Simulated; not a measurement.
Crystal: ZnCu2SnS4.

```
CELL_PARAMETERS angstrom
-2.71710 2.71710 5.42480
2.71710 -2.71710 5.42480
2.71710 2.71710 -5.42480
ATOMIC_POSITIONS crystal
Sn 0.50000 0.50000 0.00000
Zn 0.25000 0.75000 0.50000
Cu 0.75000 0.25000 0.50000
Cu 0.00000 0.00000 0.00000
S 0.62799 0.62839 0.51280
S 0.88481 0.37201 0.00040
S 0.11559 0.11519 0.48720
S 0.37161 0.88441 0.99960
```

* Program: an electronic-structure code
* Task: relaxation of cell and atoms
* Functional: PBE
* Potentials or basis: built-in PAW
* Cutoff: 420 eV (not typed: the program's choice for these potentials)
* k mesh: 7 × 7 × 7
* Occupations: fermi-dirac, width 0.05 eV
* Spin: no spin polarisation

At the start: volume 20.02 Å³/atom.

Problem. How do energy, volume and symmetry change on relaxing?

Solution. It ends after 5 steps and the volume is 20.44 Å³/atom (+2.1 %); space group I-4 (No. 82, to 0.05 Å).

The path:
```csv
step,energy change (eV),largest force (eV/Å),volume (Å³)
1,0.0000,0.6164,160.20
2,-0.0787,0.1810,163.34
3,-0.0856,0.0388,163.79
4,-0.0862,0.0034,163.52
5,-0.0873,0.0032,163.52
```

Final structure:
```xyz
8
Lattice="-2.7356 2.7356 5.4626 2.7356 -2.7356 5.4626 2.7356 2.7356 -5.4626" Properties=species:S:1:pos:R:3 pbc="T T T"
Sn    0.0000    0.0000    5.4626
Zn    2.7356    0.0000    2.7313
Cu    0.0000    2.7356    2.7313
Cu    0.0000    0.0000    0.0000
S     1.4133    1.4567    4.0491
S    -1.4567    1.4133    6.8762
S     1.3224    1.2789   -1.4136
S     4.1924    1.3224    1.4136
```

Caveat: the plane-wave basis is chosen anew once the cell has moved, so the energies of steps on either side of that aren't comparable; the run has no spin polarisation.

The PBE cell relaxation behind this (8 atoms in its input) needed 56 s of wall time on 4 threads of AMD EPYC 7R13 (Zen 3), with a peak memory of 0.82 GiB. Command: `dft run input.yaml --threads 4 --pin off --max-ram 11264MiB --backend cpu --events-out ev --progress --plain --runs-dir out`. The host was shared, so the time is rough. The program was a development build.
